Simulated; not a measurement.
**MgAu: frozen-core PAW against all-electron methods**

```
Mg Au
1.0
     3.27354    0.00000    0.00000
     0.00000    3.27354    0.00000
     0.00000    0.00000    3.27354
Mg Au
1 1
Direct
  0.50000 0.50000 0.50000
  0.00000 0.00000 0.00000
```

Atoms are numbered in the order listed.

The cell is the one relaxed in the Materials Project (mp-437), not relaxed further here; entries there can be hypothetical.

Spin–orbit coupling is left out, though it moves levels of the heavy atoms by tenths of an eV or more.

Methods: DFT, PBE, PAW with the program's default frozen-core files, scalar-relativistic; DFT, PBE, all-electron LAPW, scalar-relativistic.

For PAW: a Γ-centred 12×12×12 k mesh, Fermi–Dirac smearing of 0.08 eV, cutoff 420 eV, no spin polarisation. LAPW targets a basis error of 0.25 meV/atom. The runs share mesh, smearing and spin set-up. Plane-wave (PAW) pressures include the program's estimate of the Pulay term.

Stress and pressure are positive in compression.

Levels count from the Fermi level.

PAW results:

```tsv
quantity	PAW
pressure (GPa)	2.62
highest filled level at M (eV)	-0.556
lowest empty level at M (eV)	3.929
highest filled level at Γ (eV)	-3.974
lowest empty level at Γ (eV)	5.422
highest filled level at R (eV)	-3.219
lowest empty level at R (eV)	2.036
```

(1) What does LAPW (all electrons) give for the same quantities?

Answers

(1) 
```json
{"quantity": "pressure (GPa)", "LAPW": "2.59"}
{"quantity": "highest filled level at M (eV)", "LAPW": "-0.557"}
{"quantity": "lowest empty level at M (eV)", "LAPW": "3.931"}
{"quantity": "highest filled level at Γ (eV)", "LAPW": "-3.973"}
{"quantity": "lowest empty level at Γ (eV)", "LAPW": "5.420"}
{"quantity": "highest filled level at R (eV)", "LAPW": "-3.217"}
{"quantity": "lowest empty level at R (eV)", "LAPW": "2.037"}
```

Time and hardware: of two timed runs behind this (inputs of 2 atoms), the shorter took 13 s of wall time and the longer 38 s, on one thread of Arm Neoverse V1. Launch command: `dft run input.yaml --threads 1 --pin off --max-ram 2048MiB --backend cpu --events-out ev --progress --plain --runs-dir out`. The hosts were shared, so the times are rough. The program was a development build.
